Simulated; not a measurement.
# NMR crystallography of V2O5: given against relaxed positions

Start: a COD entry.

Space group Pmmn:1 (No. 59); a = 3.5710, b = 11.5440, c = 4.3830 Å.

| site | Wyckoff | site symmetry | x | y | z |
| --- | --- | --- | --- | --- | --- |
| V | 4e | m.. | 0.0000 | 0.3512 | 0.8914 |
| O5 | 4e | m.. | 0.0000 | 0.1809 | 0.0028 |
| O9 | 4e | m.. | 0.0000 | 0.3545 | 0.5303 |
| O13 | 2b | mm2 | 0.0000 | 0.5000 | 0.9992 |

One atom of each set is listed.

All values are calculated (DFT, PBE, plane waves and PAW, scalar-relativistic, 420 eV cutoff, Γ-centred 6×2×5 k-points, Fermi–Dirac smearing 0.02 eV), not measured.

The largest force at the start is 0.15 eV/Å. Relaxing the ions at fixed cell moves them by 0.018 Å at most (atom 11, O) and 0.015 Å rms.

```csv
site,moved (Å),first shell before,first shell after,V_zz before (10²¹ V/m²),η before
V,0.017,5 O at 1.58–2.03 Å,5 O at 1.58–2.04 Å,-0.70,0.31
O5,0.013,3 V at 1.88–2.03 Å,3 V at 1.88–2.04 Å,-5.15,0.69
O9,0.018,1 V at 1.58 Å,1 V at 1.58 Å,-1.19,0.71
O13,0.005,"2 V at 1.78 Å, angle 149°","2 V at 1.78 Å, angle 148°",-6.08,0.01
```

Problem. What are V_zz and η after the relaxation?

Solution. 

```json
{"site": "V", "V_zz after": "-0.80", "η after": "0.40", "change of V_zz": "-0.10"}
{"site": "O5", "V_zz after": "-5.12", "η after": "0.70", "change of V_zz": "+0.03"}
{"site": "O9", "V_zz after": "-1.22", "η after": "0.67", "change of V_zz": "-0.03"}
{"site": "O13", "V_zz after": "-5.98", "η after": "0.01", "change of V_zz": "+0.10"}
```

The largest change of V_zz is on V, from -0.70 to -0.80. In per cent, |V_zz| changes by +14 on V, -2 to +2 on O (all sites that start above 0.5).

Of two timed runs behind this (inputs of 14 atoms), the shorter took 32 s of wall time and the longer 64 s, on one thread of Arm Neoverse V1. Launch command: `dft run input.yaml --threads 1 --pin off --max-ram 2560MiB --backend cpu --events-out ev --progress --plain --runs-dir out`. The hosts were shared with other jobs. The program was a development build.
